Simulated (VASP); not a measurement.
# TePtSe (P3m1) in VASP: notebook, part 2 of 2

VASP 6.6.1. Earlier steps stand in the parts before.

### Step 5. Single point, PBEsol+U, collinear spin, zero start

The input, INCAR:

```
  ALGO = Normal
  EDIFF = 1E-7
  ENCUT = 520
  GGA = PS
  ISIF = 2
  ISMEAR = 0
  ISPIN = 2
  LASPH = True
  LCHARG = True
  LDAU = True
  LDAUJ = 0 0 0
  LDAUL = 2 -1 -1
  LDAUPRINT = 1
  LDAUTYPE = 2
  LDAUU = 7 0 0
  LELF = True
  LMAXMIX = 4
  LORBIT = 11
  LREAL = False
  LVHAR = True
  LWAVE = False
  MAGMOM = 0 0 0
  NBANDS = 22
  NELM = 60
  PREC = Accurate
  SIGMA = 0.05
```

The input, KPOINTS:

```
k-points
0
Gamma
  6 6 4
```

The input, POSCAR:

```
TePtSe
1.0
    3.9076679000      0.0000000000      0.0000000000
   -1.9538339500      3.3841396700      0.0000000000
    0.0000000000      0.0000000000      5.3424151500
Pt Se Te
1 1 1
Direct
    0.3333333333      0.6666666667      0.9924856600
    0.6666666667      0.3333333333      0.7548986700
    0.0000000000      0.0000000000      0.2526146700
```

Potentials or basis: VASP PAW PBE potentials, release 64 (Pt, Se, Te).

Run with:

```
$ cat potpaw_PBE.64/Pt/POTCAR potpaw_PBE.64/Se/POTCAR potpaw_PBE.64/Te/POTCAR > POTCAR
$ mpirun -np 1 vasp_std > vasp.out
```

OUTCAR:

```text
EDIFF = 1E-7
   ENCUT = 520
   GGA = PS
   ISIF = 2
   ISMEAR = 0
   ISPIN = 2
   LASPH = True
   LORBIT = 11
   LREAL = False
   NELM = 60
   PREC = Accurate

 ion  position               nearest neighbor table
   1  0.333  0.667  0.992-   2 2.59   2 2.59   2 2.59   3 2.65   3 2.65   3 2.65
   2  0.667  0.333  0.755-   1 2.59   1 2.59   1 2.59
   3  0.000  0.000  0.253-   1 2.65   1 2.65   1 2.65

  LATTYP: Found a hexagonal cell.
 ALAT       =     3.9076679000
 C/A-ratio  =     1.3671620226

  Lattice vectors:

[... 1466 lines left out ...]
 -----------------------------------------------------------------------------
  energy-cutoff  :      520.00
  volume of cell :       70.65
      direct lattice vectors                 reciprocal lattice vectors
     3.907667900  0.000000000  0.000000000     0.255907110  0.147748039  0.000000000
    -1.953833950  3.384139670  0.000000000     0.000000000  0.295496078  0.000000000
     0.000000000  0.000000000  5.342415150     0.000000000  0.000000000  0.187181260

 POSITION                                       TOTAL-FORCE (eV/Angst)
 -----------------------------------------------------------------------------------
     -0.00000      2.25609      5.30227         0.000000     -0.000000      0.047601
      1.95383      1.12805      4.03298        -0.000000      0.000000      0.333746
      0.00000      0.00000      1.34957         0.000000      0.000000     -0.381347
 -----------------------------------------------------------------------------------
    total drift:                                0.000000      0.000000     -0.000081

  FREE ENERGIE OF THE ION-ELECTRON SYSTEM (eV)
  ---------------------------------------------------
  free  energy   TOTEN  =       -11.0948354116 eV

  energy  without entropy=      -11.0925514608  energy(sigma->0) =      -11.09369344

 total charge

# of ion       s       p       d       tot
------------------------------------------
    1        0.607   0.583   8.713   9.903
    2        1.487   2.175   0.046   3.709
    3        1.406   1.815   0.062   3.283
--------------------------------------------------
tot          3.500   4.573   8.821  16.894

 magnetization (x)

# of ion       s       p       d       tot
------------------------------------------
    1        0.000   0.000  -0.000  -0.000
    2       -0.000  -0.000   0.000  -0.000
    3        0.000   0.000   0.000   0.000
--------------------------------------------------
tot          0.000   0.000  -0.000  -0.000
```

OSZICAR:

```text
N       E                     dE             d eps       ncg     rms          rms(c)
DAV:   1     0.105622501079E+03    0.10562E+03   -0.95338E+03  2112   0.870E+02
DAV:   2    -0.646161717397E+01   -0.11208E+03   -0.10778E+03  2518   0.175E+02
DAV:   3    -0.110891613314E+02   -0.46275E+01   -0.45930E+01  2594   0.349E+01
DAV:   4    -0.111338828772E+02   -0.44722E-01   -0.44715E-01  2502   0.383E+00
DAV:   5    -0.111347448698E+02   -0.86199E-03   -0.86198E-03  2620   0.512E-01    0.168E+01
DAV:   6    -0.110391441659E+02    0.95601E-01   -0.48408E-01  2400   0.374E+00    0.884E+00
DAV:   7    -0.110761903459E+02   -0.37046E-01   -0.21625E-01  2322   0.290E+00    0.194E+00
DAV:   8    -0.110875801564E+02   -0.11390E-01   -0.37126E-02  2520   0.154E+00    0.856E-01
DAV:   9    -0.110910965514E+02   -0.35164E-02   -0.62103E-03  2556   0.503E-01    0.604E-01
DAV:  10    -0.110946946118E+02   -0.35981E-02   -0.77674E-03  2412   0.727E-01    0.195E-01
DAV:  11    -0.110947232806E+02   -0.28669E-04   -0.83996E-04  2496   0.155E-01    0.138E-01
DAV:  12    -0.110947517377E+02   -0.28457E-04   -0.41599E-05  2568   0.365E-02    0.659E-02
DAV:  13    -0.110948318798E+02   -0.80142E-04   -0.17317E-04  2418   0.111E-01    0.143E-02
DAV:  14    -0.110948348198E+02   -0.29400E-05   -0.16382E-05  2556   0.251E-02    0.807E-03
DAV:  15    -0.110948353520E+02   -0.53223E-06   -0.70842E-07  2514   0.615E-03    0.445E-03
DAV:  16    -0.110948354116E+02   -0.59550E-07   -0.91867E-08  1694   0.195E-03
   1 F= -.11094835E+02 E0= -.11093693E+02  d E =-.228395E-02  mag=    -0.0000
```

What came out:

```
Free energy                                           : -11.0948 eV
Pressure                                              : -6.4 GPa
Largest force                                         : 0.381 eV/Å
Band gap on the k mesh                                : none (metal or under the smearing width)
Net moment                                            : 0.00 μB per cell
Valence electrons inside the program's atomic spheres : Pt 9.90; Se 3.71; Te 3.28
```

Forces in eV/Å, atoms in the order of the input:
```
Pt   0.000  0.000  0.048
Se   0.000  0.000  0.334
Te   0.000  0.000 -0.381
```

Levels at points of the mesh, in eV from the Fermi level:
Spin up:
```csv
k point,band 8,band 9,band 10,band 11,band 12,band 13,band 14,band 15
"(0.00, 0.00, 0.00)",-3.51,-0.51,-0.51,0.88,1.32,1.32,3.31,4.56
"(0.50, 0.00, 0.00)",-3.64,-3.37,-3.13,-2.92,0.28,2.15,4.01,5.72
"(0.00, 0.00, 0.50)",-2.54,-1.80,-0.93,-0.93,2.09,2.09,4.75,5.94
"(0.50, 0.00, 0.50)",-4.61,-4.07,-2.22,-0.92,0.75,1.22,4.09,4.64
```
Spin down:
| k point | band 7 | band 8 | band 9 | band 10 | band 11 | band 12 | band 13 | band 14 | band 15 | band 16 |
| --- | --- | --- | --- | --- | --- | --- | --- | --- | --- | --- |
| (0.00, 0.00, 0.00) | -5.22 | -3.51 | -0.51 | -0.51 | 0.88 | 1.32 | 1.32 | 3.31 | 4.56 | 6.91 |
| (0.50, 0.00, 0.00) | -4.78 | -3.64 | -3.37 | -3.13 | -2.92 | 0.28 | 2.15 | 4.01 | 5.72 | 6.20 |
| (0.00, 0.00, 0.50) | -5.24 | -2.54 | -1.80 | -0.93 | -0.93 | 2.09 | 2.09 | 4.75 | 5.94 | 6.39 |
| (0.50, 0.00, 0.50) | -5.09 | -4.61 | -4.07 | -2.22 | -0.92 | 0.75 | 1.22 | 4.09 | 4.64 | 6.70 |

Eigenvalues of the final occupation matrices:
```tsv
site	spin	trace	eigenvalues
site 1 d	1	4.39	0.77 0.77 0.95 0.95 0.95
site 1 d	2	4.39	0.77 0.77 0.95 0.95 0.95
```

Caveat: the PAW data sets were made with another functional, which shifts forces and pressure a little. The run has no spin-orbit coupling, so splittings on Pt, Te are missing.

### Step 6. Overview

| spin | U | fixed moment (μB) | gap on the mesh (eV) | pressure (GPa) | moment (μB) | largest force (eV/Å) |
| --- | --- | --- | --- | --- | --- | --- |
| collinear, ferromagnetic start | Pt d U = 6 eV | 0 | - | -5.6 | 0.00 | 0.29 |
| collinear, ferromagnetic start | Pt d U = 7 eV | - | none | -6.4 | 0.00 | 0.38 |
| collinear, zero start | Pt d U = 7 eV | - | none | -6.4 | 0.00 | 0.38 |

Alike in all rows: task single point; level PBEsol+U; potentials or basis VASP PAW PBE potentials, release 64 (Pt, Se, Te); cell as given; k mesh 6 × 6 × 4; cutoff (eV) 520; smearing gaussian 0.05 eV.

Caveats: the PAW data sets were made with another functional, which shifts forces and pressure a little; the total moment is fixed, so each spin has its own Fermi level (some runs).

Absolute energies hang on the potentials; compare differences alone.
